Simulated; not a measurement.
Notes on Ca₃GeO

```xyz
5
Lattice="4.7418 0.0000 0.0000 0.0000 4.7418 0.0000 0.0000 0.0000 4.7418" Properties=species:S:1:pos:R:3 pbc="T T T"
Ca    2.3709    2.3709    0.0000
Ca    0.0000    2.3709    2.3709
Ca    2.3709    0.0000    2.3709
O     2.3709    2.3709    2.3709
Ge    0.0000    0.0000    0.0000
```

Method: r2SCAN, no spin polarisation; PAW, plane waves to 500 eV, 6×6×6 Γ-centred mesh, methfessel-paxton occupations (width 0.0168 eV), atoms fixed.

- Formation energy: -1.74 eV an atom against the elements' usual phases (free molecules for gases, crystals otherwise, with no correction for O₂ or N₂), so it is bound against them; other compounds may still compete. Relaxing would lower it.
- Charges: Bader charges in e: Ca +1.37, Ge -2.55, O -1.56. In the mean Ca gives up most and Ge takes most.
- Electronic structure: The gap is 0.27 eV, direct at the points sampled.
- Forces: The forces vanish by the symmetry of the sites.
- Stress: The pressure is -1.5 GPa (compression positive), so with the atoms held at these fractions the cell would first shrink.

Origin: a database entry at a rescaled volume.

Cost: the run behind this (5 atoms in its input) took 34 s of wall time on one thread (processor not recorded). The program was a development build.
